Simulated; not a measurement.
**ZrO2 under changes of volume**

One of the cells (11.730 Å³/atom); the others are scaled copies at fixed shape and fractional positions:

```xyz
12
Lattice="5.1487 0.0000 0.0000 0.0000 5.2023 0.0000 -0.8478 0.0000 5.2552" Properties=species:S:1:pos:R:3 pbc="T T T"
Zr    0.8210    2.3946    3.7259
Zr    3.0560    4.9958    4.1568
Zr    3.4799    2.8077    1.5293
Zr    1.2449    0.2065    1.0983
O    -0.3601    0.8766    4.4474
O     4.2372    3.4777    3.4353
O     4.6611    4.3257    0.8077
O     0.0637    1.7246    1.8199
O     1.4816    3.8710    5.1459
O     2.3954    1.2699    2.7369
O     2.8193    1.3313    0.1093
O     1.9055    3.9324    2.5183
```

```yaml
Program: an electronic-structure code
Functional: LDA
Potentials_or_basis: built-in PAW
Cutoff: "420 eV (not typed: the program's choice for these potentials)"
k_mesh: 5 × 5 × 5
Occupations: fermi-dirac, width 0.05 eV
Spin: no spin polarisation
```

```csv
volume (Å³/atom),energy over the lowest point (meV/atom),pressure (GPa),gap on the mesh (eV),largest force (eV/Å)
11.026,?,?,?,?
11.261,0.47,3.0,3.72,0.264
11.495,0.00,-2.3,3.65,0.171
11.730,6.81,-7.0,3.58,0.161
11.965,20.22,-11.2,3.51,0.230
12.199,39.55,-15.1,3.44,0.322
12.434,64.15,-18.5,3.37,0.416
```

Problem. What does the run at 11.026 Å³/atom give?

Solution. Energy over the lowest point 9.12 meV/atom; pressure 8.9 GPa; gap on the mesh 3.80 eV; largest force 0.396 eV/Å.

Worked out: A Birch-Murnaghan fit of order 3 (a polynomial in V^(-2/3)) to the other rows has its minimum at 11.39 Å³/atom with B0 = V·E''(V) = 255 GPa and B' = 4.3 at fixed shape and positions, which overstates the stiffness. It gives 9.16 meV/atom at 11.026 Å³/atom, against the run's 9.12, and -dE/dV = 8.9 GPa, against 8.9. 

Energies are extrapolated to zero smearing.

Caveats: odd divisions of the mesh miss points on the zone boundary, where band edges often lie, so the gap on the mesh can be too wide; the PAW data sets come from PBE, with cores solved anew for the run's functional, which leaves a small shift of forces and pressure.

A mesh can miss the band edges. Spin-orbit coupling on Zr is left out.

Run times: 7 timed runs behind this (LDA single point; inputs of 12 atoms) took 11 to 18 s of wall time each (median 13 s), on 2 threads of Arm Neoverse V1. Launch command: `dft run input.yaml --threads 2 --pin off --max-ram 5120MiB --backend cpu --events-out ev --progress --plain --runs-dir out`. The hosts were shared, so the times are rough. The program was a development build.
